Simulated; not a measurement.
All numbers below come from DFT PBE+D3(BJ), scalar-relativistic, plane waves, PAW. All cells share a 420 eV cutoff and Γ-centred k meshes spaced at most about 0.3 Å⁻¹ (about 0.25 or finer for metals, 2π included). No spin polarisation.

Each guess is relaxed in cell and atoms at zero pressure, on a coarse mesh first where it starts far from rest and then on a converged one. The steps can't lower the symmetry of the start, but it can rise. Energies are static (0 K, no zero-point motion).

Two unrelaxed guesses for SrB6:

Guess 1.

```xyz
7
Lattice="4.7018 0.0000 0.0000 -2.3509 4.0719 0.0000 0.0000 0.0000 3.9547" Properties=species:S:1:pos:R:3 pbc="T T T"
Sr    0.0000    0.0000    1.9773
B     1.5673    2.7146    3.9251
B     1.5673    0.0000    3.9251
B    -0.7836    1.3573    3.9251
B    -1.5673    2.7146    0.0296
B     3.1345    0.0000    0.0296
B     0.7836    1.3573    0.0296
```

Guess 2.

```xyz
7
Lattice="5.2840 0.0000 0.0000 -2.6420 4.5761 0.0000 0.0000 0.0000 3.5483" Properties=species:S:1:pos:R:3 pbc="T T T"
Sr    0.0000    0.0000    1.7742
B    -0.8807    1.5254    0.0000
B     1.7614    3.0507    0.0000
B     1.7613    0.0000    0.0000
B     0.8807    1.5254    0.0000
B    -1.7613    3.0507    0.0000
B     3.5227    0.0000    0.0000
```

Question: Which guess leads to the lower structure, and by how much?

Answer: Both fall into one structure. Guess 1: P-31m at 10.8 Å³/atom → P6/mmm at 15.3 Å³/atom; Guess 2: P6/mmm at 12.3 Å³/atom → P6/mmm at 15.3 Å³/atom. Conventional cell: a = 5.059 Å, c = 4.848 Å. Around Sr lie 12 B at 2.96 Å; B is surrounded by 3 B at 1.67–1.70 Å, 6 B at 2.91–2.94 Å and 2 Sr at 2.96 Å.

```cif
data_structure
_symmetry_space_group_name_H-M 'P6/mmm'
_symmetry_Int_Tables_number 191
_cell_length_a 5.0588
_cell_length_b 5.0588
_cell_length_c 4.8475
_cell_angle_alpha 90.000
_cell_angle_beta 90.000
_cell_angle_gamma 120.000
_cell_volume 107.44
loop_
_atom_site_label
_atom_site_type_symbol
_atom_site_symmetry_multiplicity
_atom_site_Wyckoff_symbol
_atom_site_fract_x
_atom_site_fract_y
_atom_site_fract_z
_atom_site_occupancy
Sr1 Sr 1 b 0.00000 0.00000 0.50000 1
B1 B 6 j 0.00000 0.33542 0.00000 1
```

Ends held by symmetry can be saddle points. This end isn't the lowest form computed: that has space group Pm-3m (No. 221), is reached from a Materials Project cell and lies 1.03 eV/atom below it. Even the lowest of the cells shown lies +0.56 eV/atom against the elements. Some candidate types were left out of the draw beforehand, so a known form may be missing.
